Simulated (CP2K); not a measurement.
Al2O3:

```
Al O
1.0
     5.28129    0.00000    0.00000
     2.16224    4.81838    0.00000
    -1.83722   -1.18928    4.65786
Al O
4 6
Direct
  0.05656 0.28881 0.58921
  0.90148 0.74472 0.42863
  0.22581 0.06697 0.03837
  0.75678 0.93922 0.94544
  0.16613 0.43223 0.34944
  0.07690 0.95873 0.27255
  0.56757 0.80768 0.15104
  0.84874 0.57568 0.62179
  0.97433 0.03164 0.75949
  0.42570 0.15433 0.84405
```

The cell comes from a database or a generator and needn't be the stable form of this composition.

The cell isn't the ideal one: all atoms moved at random.

Base run:

- Program: CP2K 2026.2
- Functional: PBE
- Potentials or basis: all electrons (GAPW); pob-TZVP-rev2 basis
- Density cutoff: 6803 eV
- k mesh: 5 × 5 × 5
- Occupations: fermi-dirac, width 0.05 eV
- Spin: no spin polarisation

Its results: band gap on the k mesh 3.73 eV, direct; pressure 12.1 GPa; largest force 15.780 eV/Å.

Task: The run is repeated on the same cell with these changes: potentials or basis from all electrons (GAPW); pob-TZVP-rev2 basis to all electrons (GAPW); pob-DZVP-rev2 basis; basis sets from Al pob-TZVP-rev2, O pob-TZVP-rev2 to Al pob-DZVP-rev2, O pob-DZVP-rev2. What comes out?

Result: Band gap on the k mesh 3.86 eV, direct; pressure 17.1 GPa; largest force 16.410 eV/Å.

Caveats: the basis of atomic orbitals isn't converged, which shifts pressures, moduli and gaps; forces of over 1 eV/Å show positions far from the minimum, so gaps and moduli don't describe the material at rest.

Of two timed runs behind this (PBE band structure; inputs of 10 atoms), the shorter needed 2.3 min of wall time and the longer 3.8 min, on one thread of Arm Neoverse V1. Launch command: `OMP_NUM_THREADS=1 cp2k.psmp -i al2o3_bands.inp -o al2o3_bands.out`. The hosts were shared, so the times are rough.
